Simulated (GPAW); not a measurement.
# GaAs (P6_3mc) in GPAW: a series of runs, part 2 of 2

GPAW 26.7.0. Earlier steps stand in the parts before.

**4. Single point, PBE**

The input, run.py:

```python
from ase.dft.bandgap import bandgap
from ase.io import read, write
from ase.units import GPa
from gpaw import GPAW, PW

atoms = read('POSCAR')

calc = GPAW(mode=PW(400),
            xc='PBE',
            kpts={'size': (6, 6, 3), 'gamma': True},
            occupations={'name': 'fermi-dirac', 'width': 0.05},
            nbands=18,
            convergence={'density': 1e-05, 'energy': 1e-05},
            maxiter=75,
            txt='gpaw.txt')
atoms.calc = calc
energy = atoms.get_potential_energy()
forces = atoms.get_forces()
stress = atoms.get_stress()
calc.write('gs.gpw')
write('result.traj', atoms)
print(f'Energy: {energy:.6f} eV')
print('Forces (eV/A):')
print(forces.round(4))
print('Stress (GPa):', (stress / GPa).round(3))
print('Fermi level:', round(calc.get_fermi_level(), 4), 'eV')
print(f'Gap: {bandgap(calc)[0]:.4f} eV, direct: {bandgap(calc, direct=True)[0]:.4f} eV')
```

The input, POSCAR:

```
GaAs
1.0
    3.9935904432      0.0000000000      0.0000000000
   -1.9967952216      3.4585507761      0.0000000000
    0.0000000000      0.0000000000      6.5861091900
As Ga
2 2
Direct
    0.6666666667      0.3333333333      0.8740159000
    0.3333333333      0.6666666667      0.3740159000
    0.6666666667      0.3333333333      0.4999841000
    0.3333333333      0.6666666667      0.9999841000
```

Potentials or basis: GPAW PAW data sets (gpaw-data 1.2.1), pw.

Run with:

```console
$ OMP_NUM_THREADS=1 python run.py
```

gpaw.txt:

```text
__  _  _
 | _ |_)|_||  |
 |__||  | ||/\| - 26.7.0

Input parameters:
  mode=PW(ecut=400.0),
  convergence={'density': 1e-05, 'energy': 1e-05},
  kpts=MonkhorstPack(size=(6, 6, 3), gamma=True),
  maxiter=75,
  nbands=18,
  occupations=Occupations(name='fermi-dirac', width=0.05),
  xc=XC(name='PBE')

Diagonalizing LCAO Hamiltonian
Converting LCAO to pw mode

        Ga
            As

            Ga
        As

Atoms  # Å, Bohr magnetons
|   | symbol |         x |        y |        z |    initial magnetic moments |
|---|--------|-----------|----------|----------|-----------------------------|
| 0 |     As |  1.996795 | 1.152850 | 5.756364 | ( 0.0000,  0.0000,  0.0000) |
| 1 |     As | -0.000000 | 2.305701 | 2.463310 | ( 0.0000,  0.0000,  0.0000) |
| 2 |     Ga |  1.996795 | 1.152850 | 3.292950 | ( 0.0000,  0.0000,  0.0000) |
| 3 |     Ga | -0.000000 | 2.305701 | 6.586004 | ( 0.0000,  0.0000,  0.0000) |

Unit cell  # Å
| periodic |         x |        y |        z |  lengths |     angles |
|----------|-----------|----------|----------|----------|------------|
|      yes |  3.993590 | 0.000000 | 0.000000 | 3.993590 |  90.000000 |
|      yes | -1.996795 | 3.458551 | 0.000000 | 3.993590 |  90.000000 |
|      yes |  0.000000 | 0.000000 | 6.586109 | 6.586109 | 120.000000 |

Number of symmetries: 6
Symmetry operations  # r_c * U_cc + t_c -> r_c
|   | kind |            matrix            |
|---|------|------------------------------|
| 0 |  σ   |  1, 1, 0,  0,-1, 0,  0, 0, 1 |
| 1 |  E   |  1, 0, 0,  0, 1, 0,  0, 0, 1 |
| 2 |  C3  |  0, 1, 0, -1,-1, 0,  0, 0, 1 |
| 3 |  σ   |  0,-1, 0, -1, 0, 0,  0, 0, 1 |
| 4 |  σ   | -1, 0, 0,  1, 1, 0,  0, 0, 1 |
| 5 |  C3  | -1,-1, 0,  1, 0, 0,  0, 0, 1 |

BZ-sampling:
  Number of BZ points: 108
  Number of IBZ points: 17

  Monkhorst-Pack size: [6, 6, 3]
  Monkhorst-Pack shift: [0.08333333333333333, 0.08333333333333333, 0.0]

K-points  # in reciprocal-cell coordinates
|     |                                coordinates |     weight |
|-----|--------------------------------------------|------------|
|   0 | (  0.00000000,   0.00000000,   0.00000000) | 0.00925926 |
|   1 | (  0.00000000,   0.00000000,   0.33333333) | 0.01851852 |
|   2 | (  0.16666667,   0.00000000,  -0.33333333) | 0.05555556 |
|   3 | (  0.16666667,   0.00000000,   0.00000000) | 0.05555556 |
|   4 | (  0.16666667,   0.00000000,   0.33333333) | 0.05555556 |
|   5 | (  0.33333333,  -0.16666667,   0.00000000) | 0.05555556 |
|   6 | (  0.33333333,  -0.16666667,   0.33333333) | 0.11111111 |
|   7 | (  0.33333333,   0.00000000,  -0.33333333) | 0.05555556 |
|   8 | (  0.33333333,   0.00000000,   0.00000000) | 0.05555556 |
|   9 | (  0.33333333,   0.00000000,   0.33333333) | 0.05555556 |
| ... |                                            |            |
|  16 | (  0.50000000,   0.50000000,   0.33333333) | 0.05555556 |

Plane wave coefficients: 1677
Cutoff: 400.0 eV

Spin-components: 1 (collinear spins)
Bands:           18
Projectors:      20
Spin-degeneracy: 2
Datatype:        complex128

Parallelization:
  kpt:    1
  domain: 1
  band:   1

Density:
  Valence electrons: 16.0
  Components: 1
  Grid points: [20 20 32]
  Charge: 0.0  # |e|

Potential:
  Grid points: [20 20 32]

species:
  As:
    name:    Arsenic
    Z:       33.0
    valence: 5
    core:    28
    charge:  0.0  # [|e|]
    compensation charges:
      type: gauss
      rc: 0.33  # [Å]
      lmax: 2
    cutoffs:
      filter: 1.87  # [Å]
      core: 2.96  # [Å]
    projectors
    | kind |    occ | energy [eV] | rcut [Å] |
    |------|--------|-------------|----------|
    |   4s |  2.000 |     -14.487 |    1.058 |
    |   4p |  3.000 |      -5.196 |    1.058 |
    |    s |        |      12.725 |    1.058 |
    |    p |        |      22.016 |    1.058 |
    |    d |        |       0.000 |    1.058 |

    Using partial waves for As as LCAO basis

  Ga:
    name:    Gallium
    Z:       31.0
    valence: 3
    core:    28
    charge:  0.0  # [|e|]
    compensation charges:
      type: gauss
      rc: 0.37  # [Å]
      lmax: 2
    cutoffs:
      filter: 2.06  # [Å]
      core: 4.17  # [Å]
    projectors
    | kind |    occ | energy [eV] | rcut [Å] |
    |------|--------|-------------|----------|
    |   4s |  2.000 |      -8.945 |    1.164 |
    |   4p |  1.000 |      -2.580 |    1.164 |
    |    s |        |      18.266 |    1.164 |
    |    p |        |      24.631 |    1.164 |
    |    d |        |       0.000 |    1.164 |

    Using partial waves for Ga as LCAO basis

Reference energy: -228775.290258  # eV

eigensolver:
  PPCG
  Converge bands: occupied
  niter=2

density mixing:
  MSR1-Mixer
  Pratt-step length: 0.05
  Maximum mixing coefficient: 0.75
  Old densities: 10
  SVD Regularization: 0.005
  Good broyden scale: 1.0
  Trust region scale: 1.0
  Backstep threshold: 4.0
  History deletion threshold: 6.0
  Fourier metric: weight=20.0, sigma=0.015

occupation numbers:
  Fermi-Dirac:
    width: 0.0500  # eV

poisson solver:
  ecut: 3200.0  # eV

xc functional:
  name: PBE with 2 nearest neighbor stencil

convergence criteria:
- Maximum integral of absolute [dens]ity change: 1e-05 electrons / valence electron
- Maximum [total energy] change in last 3 cyles: 1e-05 eV / valence electron
- Maximum integral of absolute [eigenst]ate change: 4e-08 eV^2 / valence electron
maximum number of iterations: 75

SCF iterations
|iter     | |      energy | eigst |  dens |
|---------|-|-------------|-------|-------|
|iter:   1| |  -16.584942 | -0.66 |       |
|iter:   2| |  -16.549345 | -2.97 | -0.89 |
|iter:   3| |  -16.396485 | -2.11 | -0.92 |
|iter:   4| |  -16.400101 | -3.76 | -1.52 |
|iter:   5| |  -16.400675 | -4.62 | -2.03 |
|iter:   6| |  -16.400722 | -5.90 | -2.78 |
|iter:   7| |  -16.400724c| -7.19 | -3.52 |
|iter:   8| |  -16.400724c| -7.84c| -4.02 |
|iter:   9| |  -16.400724c| -7.60c| -4.33 |
|iter:  10| |  -16.400724c| -8.53c| -5.32c|

Converged in 10 steps
Energy contributions relative to reference atoms: (reference = -228775.290258)

Energy contributions:
  Kinetic:          51.871530
  Coulomb:         -45.835742
  Zero:              0.036132
  External:          0.000000
  Xc:              -22.472603
  Entropy:          -0.000081
  Spinorbit:         0.000000
  ----------------------------
  Free energy:     -16.400765
  Extrapolated:    -16.400724

dipole moment: (-0.000033, -0.000059, 20.736398)  # |e|*Ang

Fermi level: 5.241
Eigenvalues  # (at kpt = [0.000, 0.000, 0.000])
| band index |      eig [eV] | occ [0-2] |
|------------|---------------|-----------|
|          0 |        -7.801 |     2.000 |
|          1 |        -6.198 |     2.000 |
|          2 |        -1.725 |     2.000 |
|          3 |         3.711 |     2.000 |
|          4 |         3.711 |     2.000 |
|          5 |         4.772 |     2.000 |
[... 8 lines left out ...]
|         14 |        10.378 |     0.000 |
|         15 |        12.286 |     0.000 |
|        ... |               |           |
|         17 |        12.989 |     0.000 |

Gap: 0.535 eV
Transition (v -> c):
  (s=0, k=0, n=7, [0.00, 0.00, 0.00]) -> (s=0, k=0, n=8, [0.00, 0.00, 0.00])
No difference between direct/indirect transitions

Forces  # eV/Ang
|        x |        y |        z |
|----------|----------|----------|
| -0.00000 |  0.00000 | -0.02409 |  # As   0
|  0.00000 |  0.00000 | -0.02418 |  # As   1
|  0.00000 |  0.00000 |  0.02413 |  # Ga   2
|  0.00000 | -0.00000 |  0.02413 |  # Ga   3

Stress tensor  # eV/Ang^3
|         x |         y |         z |
|-----------|-----------|-----------|
| -0.023882 | -0.000000 |  0.000000 |
|  0.000000 | -0.023882 |  0.000000 |
|  0.000000 |  0.000000 | -0.022624 |

# Writing to gs.gpw (mode='')
```

The run converged, but some of its settings lie outside the range that counts as converged, so its numbers aren't taken as properties of the crystal.

Results:

| Item | Value |
| --- | --- |
| Free energy | -16.4008 eV |
| Pressure | 3.8 GPa |
| Largest force | 0.024 eV/Å |
| Band gap on the k mesh | 0.53 eV, direct |

Caveat: the cutoff is short for stress and forces, so pressures can be off by a GPa or more.

**5. Single point, PBE**

Changes to run.py since step 4:

```diff
@@ -7,5 +7,5 @@
 
-calc = GPAW(mode=PW(400),
+calc = GPAW(mode=PW(600),
             xc='PBE',
-            kpts={'size': (6, 6, 3), 'gamma': True},
+            kpts={'size': (4, 4, 2), 'gamma': True},
             occupations={'name': 'fermi-dirac', 'width': 0.05},
@@ -13,3 +13,3 @@
             convergence={'density': 1e-05, 'energy': 1e-05},
-            maxiter=75,
+            maxiter=60,
             txt='gpaw.txt')
```

POSCAR is that of step 4.

Run with:

```console
$ OMP_NUM_THREADS=1 python run.py
```

It converged, with:

```
Free energy            : -16.2679 eV
Pressure               : 3.8 GPa
Largest force          : 0.036 eV/Å
Band gap on the k mesh : 0.53 eV, direct
```

Forces on the atoms (eV/Å):
```
As   0.000  0.000 -0.036
As   0.000  0.000 -0.036
Ga   0.000  0.000  0.036
Ga   0.000  0.000  0.036
```

Stress tensor (GPa, compression positive):
```
4.31 0.00 0.00
0.00 4.31 0.00
0.00 0.00 2.92
```

Levels at points of the mesh, in eV from the valence-band top:
| k point | band 4 | band 5 | band 6 | band 7 | band 8 | band 9 | band 10 | band 11 | band 12 | band 13 |
| --- | --- | --- | --- | --- | --- | --- | --- | --- | --- | --- |
| (0.00, 0.00, 0.00) | -1.25 | -1.25 | -0.18 | 0.00 | 0.00 | 0.53 | 0.73 | 3.51 | 3.51 | 3.87 |
| (0.00, 0.00, 0.50) | -4.27 | -0.71 | -0.71 | -0.71 | -0.71 | 1.46 | 1.46 | 4.32 | 4.32 | 4.32 |
| (0.50, 0.50, 0.00) | -5.84 | -4.11 | -2.71 | -2.43 | -1.22 | 1.33 | 2.33 | 3.80 | 4.57 | 5.57 |
| (0.50, 0.50, 0.50) | -6.72 | -2.21 | -2.21 | -2.09 | -2.09 | 1.30 | 1.30 | 2.93 | 2.93 | 6.84 |

Caveat: the k mesh is coarse (spacing up to 0.48 Å⁻¹), so the values aren't converged. Expect the measured gap to be larger: semilocal functionals such as PBE lack the derivative discontinuity.

**6. Overview**

```tsv
task	level	potentials or basis	cell	k mesh	eigensolver	maxiter	optimizer	fmax	max steps	other keys	mesh quality	gap on the mesh (eV)	pressure (GPa)
relaxation of cell and atoms	BLYP+D4	PAW data sets generated in the run's folder for this functional, pw	relaxed	6 × 6 × 3	davidson	150	BFGS	0.02 eV/Å	60	-	not flagged	0.23	0.0
relaxation of cell and atoms	PBEsol+D3	PAW data sets generated in the run's folder for this functional, pw	relaxed to 10 GPa	6 × 6 × 3	-	150	BFGS	0.02 eV/Å	60	-	not flagged	1.00	10.0
single point	PBE	GPAW PAW data sets (gpaw-data 1.2.1), pw	as given	4 × 4 × 2	-	60	-	-	-	several, not listed	coarse	0.53	3.8
```

Alike in all rows: no spin polarisation; cutoff (eV) 600; smearing fermi-dirac 0.05 eV.

Caveats: some runs use coarse meshes; the real-space grid changes only in steps as the cell moves (some runs); an odd mesh through Γ misses points on the zone boundary, where band edges often lie (some runs).

Total energies depend on the potentials used, so only differences within one code and one set of settings carry meaning.
